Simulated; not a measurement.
Geometry optimisation: input, command and trajectory.

```yaml
crystal:
  lattice:
    - [3.8013447577, 0.0, 0.0]
    - [0.0, 3.8013447577, 0.0]
    - [0.0, 0.0, 5.475655908]
  atoms:
    - { symbol: "Y", position: [0.5, 0.0, 0.7113592819] }
    - { symbol: "Y", position: [0.0, 0.5, 0.2886407181] }
    - { symbol: O, position: [0.0, 0.0, 0.5] }
    - { symbol: O, position: [0.5, 0.5, 0.5] }
    - { symbol: F, position: [0.5, 0.5, 0.0] }
    - { symbol: F, position: [0.0, 0.0, 0.0] }
basis:
  ecutwfc: 420
kpoints:
  mp_grid: { grid: [6, 6, 4] }
hamiltonian:
  xc: pbesol
scf:
  occupations: { method: gaussian, width: 0.02 }
output:
  forces: true
  stress: true
  eigenvalues: true
relax:
  adjacent_minimum: "off"
  f_tol: 0.008
  max_steps: 40
  cell: { stress_tol: 0.015, fix: [c, angles] }
```

```bash
dft run input.yaml --threads 1 --pin off --max-ram 2560MiB --backend cpu --events-out ev --progress --plain --runs-dir out
```

Theory: DFT PBEsol, scalar-relativistic, plane waves, PAW.

Of 4 frames 3 are shown, positions in Å and forces in eV/Å; the SCF threshold varies from step to step. Steps run on the plane waves of an earlier cell, with a Pulay correction in the pressure. The basis is chosen afresh for the last frame, the zero of the energies, and at times for earlier ones too; energy and pressure step there, also at an unchanged geometry.

```xyz
6
Lattice="3.8013 0.0000 0.0000 0.0000 3.8013 0.0000 0.0000 0.0000 5.4757" Properties=species:S:1:pos:R:3:forces:R:3 pbc="T T T" step=1 free_energy_over_end_meV_per_atom=0.03 pressure_GPa=-0.62
Y     1.9007    0.0000    3.8952    0.0000    0.0000   -0.0429
Y     0.0000    1.9007    1.5805    0.0000    0.0000    0.0429
O     0.0000    0.0000    2.7378    0.0000    0.0000    0.0000
O     1.9007    1.9007    2.7378    0.0000    0.0000    0.0000
F     1.9007    1.9007    0.0000    0.0000    0.0000    0.0000
F     0.0000    0.0000    0.0000    0.0000    0.0000    0.0000
6
Lattice="3.8054 0.0000 0.0000 0.0000 3.8054 0.0000 0.0000 0.0000 5.4757" Properties=species:S:1:pos:R:3:forces:R:3 pbc="T T T" step=2 free_energy_over_end_meV_per_atom=0.13 pressure_GPa=-0.81
Y     1.9027    0.0000    3.8914    0.0000    0.0000    0.0410
Y     0.0000    1.9027    1.5843    0.0000    0.0000   -0.0410
O     0.0000    0.0000    2.7378    0.0000    0.0000    0.0000
O     1.9027    1.9027    2.7378    0.0000    0.0000    0.0000
F     1.9027    1.9027    0.0000    0.0000    0.0000    0.0000
F     0.0000    0.0000    0.0000    0.0000    0.0000    0.0000
6
Lattice="3.8038 0.0000 0.0000 0.0000 3.8038 0.0000 0.0000 0.0000 5.4757" Properties=species:S:1:pos:R:3:forces:R:3 pbc="T T T" step=4 free_energy_over_end_meV_per_atom=0.00 pressure_GPa=-0.74
Y     1.9019    0.0000    3.8932    0.0000    0.0000   -0.0003
Y     0.0000    1.9019    1.5825    0.0000    0.0000    0.0003
O     0.0000    0.0000    2.7378    0.0000    0.0000    0.0000
O     1.9019    1.9019    2.7378    0.0000    0.0000    0.0000
F     1.9019    1.9019    0.0000    0.0000    0.0000    0.0000
F     0.0000    0.0000    0.0000    0.0000    0.0000    0.0000
```

It took 4.9 s on 1 thread of AMD EPYC 9R45 96-Core Processor (Zen 5), on a shared host, peak memory 0.45 GiB.